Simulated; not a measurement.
# TiSb₂: all-electron results

```
CELL_PARAMETERS angstrom
-3.32640 3.32640 2.90355
3.32640 -3.32640 2.90355
3.32640 3.32640 -2.90355
ATOMIC_POSITIONS crystal
Ti 0.25000 0.25000 0.00000
Ti 0.75000 0.75000 0.00000
Sb 0.65159 0.15159 0.80318
Sb 0.15159 0.34841 0.50000
Sb 0.34841 0.84841 0.19682
Sb 0.84841 0.65159 0.50000
```

Atoms are numbered in the order listed.

The conventional cell has a = 6.653 Å, b = 6.653 Å, c = 5.807 Å, α = 90.00°, β = 90.00°, γ = 90.00°. Ti (atom 1) has 2 Ti at 2.90 Å and 8 Sb at 2.92 Å as nearest neighbours. Sb (atom 3) is surrounded by 1 Sb at 2.85 Å and 4 Ti at 2.92 Å.

The structure is an experimental refinement, used without relaxation.

No spin–orbit coupling, which matters for the heavy atoms here.

All numbers are computed: DFT, PBE, all-electron LAPW, scalar-relativistic; DFT, PBE, PAW with the program's default frozen-core files, scalar-relativistic.

For LAPW: a Γ-centred 7×7×7 k mesh, Fermi–Dirac smearing of 0.03 eV, basis error target 1 meV/atom, no spin polarisation. PAW takes a cutoff of 420 eV at this cell. The runs share mesh, smearing and spin set-up. Values come from LAPW unless marked.

```json
{
  "Pressure at this cell": "21.8 kbar",
  "Band gap": "none: bands cross the Fermi level, a metal",
  "Stress xx, yy, zz (compression positive)": "2.67, 2.67, 1.20 GPa",
  "Largest force": "0.162 eV/Å on Sb4",
  "Density of states at the Fermi level (0.2 eV bin)": "0.53 states/eV per cell",
  "Löwdin charges (with 0.34 e of the cell spilling out of the atomic basis, so their sizes and signs hang on that basis)": "Ti1 0.38, Sb3 -0.11 e",
  "Bader charges (from the PAW run)": "Ti1 +1.03, Sb3 -0.51 e",
  "Volume per atom": "144.5 bohr³"
}
```

Timing: of two timed runs behind this (inputs of 6 atoms), the shorter needed 20 s of wall time and the longer 26 s, on 2 threads of AMD EPYC 9R45 (Zen 5). Launch command: `dft run input.yaml --threads 2 --pin off --max-ram 6144MiB --backend cpu --events-out ev --progress --plain --runs-dir out`. The hosts were shared, and the program was a development build.
